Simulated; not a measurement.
**Deforming GdCu**

```
CELL_PARAMETERS angstrom
3.50200 0.00000 0.00000
0.00000 3.50200 0.00000
0.00000 0.00000 3.50200
ATOMIC_POSITIONS crystal
Gd 0.50000 0.50000 0.50000
Cu 0.00000 0.00000 0.00000
```

Atoms are numbered in the order listed.

The cell is COD entry 2310294, as deposited and not checked against the literature; nothing was relaxed.

Where the f shell is localised, expect the real compound to differ from this run without U.

The magnetic state is the one reached from the start moments; no search over orders was made, so it needn't be the ground state.

Spin–orbit coupling is left out, though it moves levels of the heavy atoms by tenths of an eV or more.

Theory: DFT, PBE, all-electron LAPW, scalar-relativistic.

Sampling and basis: a Γ-centred 9×9×9 k mesh, Fermi–Dirac smearing of 0.05 eV, basis error target 0.25 meV/atom, spin-polarised from start moments Gd1 7 μB.

The unchanged cell is at 0.51 GPa, so energy changes include a term −P ΔV where the volume moves.

In a metal, stresses and small energies carry noise from the k mesh.

x, y and z are the Cartesian axes of the cell as listed; fractional coordinates follow a strain, and an engineering shear is twice the off-diagonal strain component.

(1) One change gave: energy change under 1 meV/atom; stress change (xx, yy, zz, yz, xz, xy) 0.01, 0.01, 0.01, 0.00, 0.00, -0.51 GPa, compression positive; moment 7.06 → 7.06 μB. Which change was it?
A. atom 2 (Cu) moved by (0.0566, 0.0566, 0.0000) Å
B. x and y strained by +1.5 %, z held
C. xy engineering shear strain of +1.5 %

Answers

(1) C. For x and y strained by +1.5 %, z held: energy change +2 meV/atom; stress change (xx, yy, zz, yz, xz, xy) -2.16, -2.16, -1.25, 0.00, 0.00, 0.00 GPa, compression positive; moment 7.06 → 7.07 μB. For atom 2 (Cu) moved by (0.0566, 0.0566, 0.0000) Å: energy change +4 meV/atom; stress change (xx, yy, zz, yz, xz, xy) 0.10, 0.10, 0.13, 0.00, 0.00, 0.10 GPa, compression positive; change of the force on Cu2 (-0.150, -0.150, 0.000) eV/Å; moment 7.06 → 7.07 μB.

Time and hardware: 4 timed runs behind this (inputs of 2 atoms) needed 56 s to 4 min of wall time each, on one thread (processor not recorded). The program was a development build.
